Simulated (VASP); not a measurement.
Input of a VASP 6.6.1 run:

Contents of INCAR:

```
SYSTEM = CsI
PREC = Accurate
ENCUT = 520
EDIFF = 1E-6
ISMEAR = 0
SIGMA = 0.05
LREAL = .False.
LASPH = .True.
NELM = 80
ALGO = Normal
ISIF = 2
LWAVE = .False.
LCHARG = .False.
GGA = PS
NBANDS = 15
```

File KPOINTS:

```
regular mesh
0
Gamma
  6 6 6
  0 0 0
```

File POSCAR:

```
CsI
1.0
    4.5667000000      0.0000000000      0.0000000000
    0.0000000000      4.5667000000      0.0000000000
    0.0000000000      0.0000000000      4.5667000000
Cs I
1 1
Direct
   -0.0656929511     -0.0328464756      0.0000000000
    0.5000000000      0.5000000000      0.5000000000
```

Potentials or basis: VASP PAW PBE potentials, release 64 (Cs_sv, I).

Launch:

```bash
$ cat potpaw_PBE.64/Cs_sv/POTCAR potpaw_PBE.64/I/POTCAR > POTCAR
$ mpirun -np 1 vasp_std > vasp.out
```

Question: Estimate the band gap on the k mesh.

Answer: 3.74 eV, indirect (least direct gap 3.81 eV).

Question: What does it give for the pressure?

Answer: -0.1 GPa.

Forces in eV/Å, atoms in the order of the input:
```
Cs   0.214  0.127  0.000
I   -0.214 -0.127  0.000
```

Caveat: the PAW data sets were made with another functional, which shifts forces and pressure a little; spin-orbit coupling is left out, which moves the levels of the heavy elements. A k mesh can miss the band edges.

The PBEsol single point behind this (2 atoms in its input) took 44 s (wall time) on one MPI rank of AMD EPYC 9R45 (Zen 5). The host was shared, so the time is rough.
